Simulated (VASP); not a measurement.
Write the native input for VASP 6.6.1 that does the following.

```yaml
Task: single point
Functional: PBE
Potentials_or_basis: VASP PAW PBE potentials, release 64 (Tl_d, Br)
Cutoff: 520 eV
k_mesh: 7 × 7 × 7
Occupations: fermi-dirac, width 0.05 eV
Spin: no spin polarisation
Further_INCAR_settings: ALGO = Normal; EDIFF = 1e-07; NBANDS = 17
```

The structure of TlBr lies in POSCAR:

```
TlBr
1.0
    0.0000000000      3.3420417635      3.3420417635
    3.3420417635      0.0000000000      3.3420417635
    3.3420417635      3.3420417635      0.0000000000
Tl Br
1 1
Direct
    0.0000000000      0.0000000000      0.0000000000
    0.5000000000      0.5000000000      0.5000000000
```

The cell comes from a database or a generator and needn't be the stable form of this composition.

The input as run:

INCAR

```
SYSTEM = TlBr
ALGO     = Normal         ! electronic algorithm
EDIFF    = 1E-7           ! SCF threshold, eV
ENCUT    = 520            ! plane-wave cutoff, eV
GGA      = PE             ! functional
ISIF     = 2              ! what is computed and relaxed
ISMEAR   = -1             ! smearing method
LASPH    = .True.         ! aspherical terms in the spheres
LCHARG   = .False.        ! write CHGCAR
LREAL    = .False.        ! projectors in reciprocal space
LWAVE    = .False.        ! write WAVECAR
NBANDS   = 17             ! bands
NELM     = 100            ! most SCF steps
PREC     = Accurate       ! precision mode
SIGMA    = 0.05           ! smearing width, eV
```

KPOINTS

```
k-points
0
Gamma
  7 7 7
  0 0 0
```

Potentials or basis: VASP PAW PBE potentials, release 64 (Tl_d, Br).

Command:

```bash
$ cat potpaw_PBE.64/Tl_d/POTCAR potpaw_PBE.64/Br/POTCAR > POTCAR
$ mpirun -np 1 vasp_std > vasp.out
```

It gave:

| Property | Result |
| --- | --- |
| Pressure | 0.7 GPa |
| Band gap on the k mesh | 2.44 eV, direct |

Caveat: spin-orbit coupling is left out, which as a rule narrows the gap of such compounds by several tenths of an eV; an odd mesh through Γ misses points on the zone boundary, where band edges often lie.

Run time: 13 s on 1 thread of Intel(R) Xeon(R) 6975P-C (Granite Rapids), on a shared host, peak memory 0.19 GiB.
